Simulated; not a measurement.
The cell is MgF2 (P4_2/mnm) from a database structure; cell and atoms were relaxed with r2SCAN. The symmetry is P4_2/mnm (No. 136, tetragonal); conventional cell a = 4.622 Å, c = 3.046 Å, 10.85 Å³ an atom. Around Mg lie 6 F at 1.98–1.99 Å; around F lie 3 Mg at 1.98–1.99 Å.

```cif
data_structure
_symmetry_space_group_name_H-M 'P4_2/mnm'
_symmetry_Int_Tables_number 136
_cell_length_a 4.6220
_cell_length_b 4.6220
_cell_length_c 3.0461
_cell_angle_alpha 90.000
_cell_angle_beta 90.000
_cell_angle_gamma 90.000
_cell_volume 65.07
loop_
_atom_site_label
_atom_site_type_symbol
_atom_site_symmetry_multiplicity
_atom_site_Wyckoff_symbol
_atom_site_fract_x
_atom_site_fract_y
_atom_site_fract_z
_atom_site_occupancy
Mg1 Mg 2 a 0.50000 0.50000 0.50000 1
F1 F 4 f 0.80295 0.19705 0.50000 1
```

The questions ask for values computed with an electronic-structure code on this geometry. The values are computed, spin-unpolarised, and not measurements.

Question: What gap does PBE give, and where are the band edges?

Answer: With PBE the gap is 7.16 eV and direct, at Γ.

Question: How does the gap change from PBE to r2SCAN (6×6×8)?

Answer: r2SCAN gives a direct gap of 8.07 eV at Γ. The gap differs by +0.91 eV from PBE's.

Question: What does HSE06 give for the gap (4×4×6 mesh)?

Answer: The HSE06 gap is direct at Γ: 9.47 eV. The gap differs by +2.31 eV from PBE's.

Question: What does PBE0 give for the gap (4×4×6 mesh)?

Answer: PBE0 gives a direct gap of 10.24 eV at Γ. The gap differs by +3.08 eV from PBE's.

Question: Roughly how does the cost of the PBE0 run (4×4×6) compare with r2SCAN's (6×6×8)?

Answer: About 5 times as much (2.1 core-minutes against 23 core-seconds, on 4 threads of Arm Neoverse V2, with other jobs on the host).

Question: Relaxed again with PBEsol, is the cell stable at the zone centre, and where do its optical modes lie?

Answer: All optical modes at Γ are real, from 85 to 500 cm⁻¹ without the longitudinal term; this says nothing of other wave vectors. With the long-range field the highest mode reaches 605 cm⁻¹.

The meshes of the hybrids are coarse, so their gaps aren't converged to the digits shown.
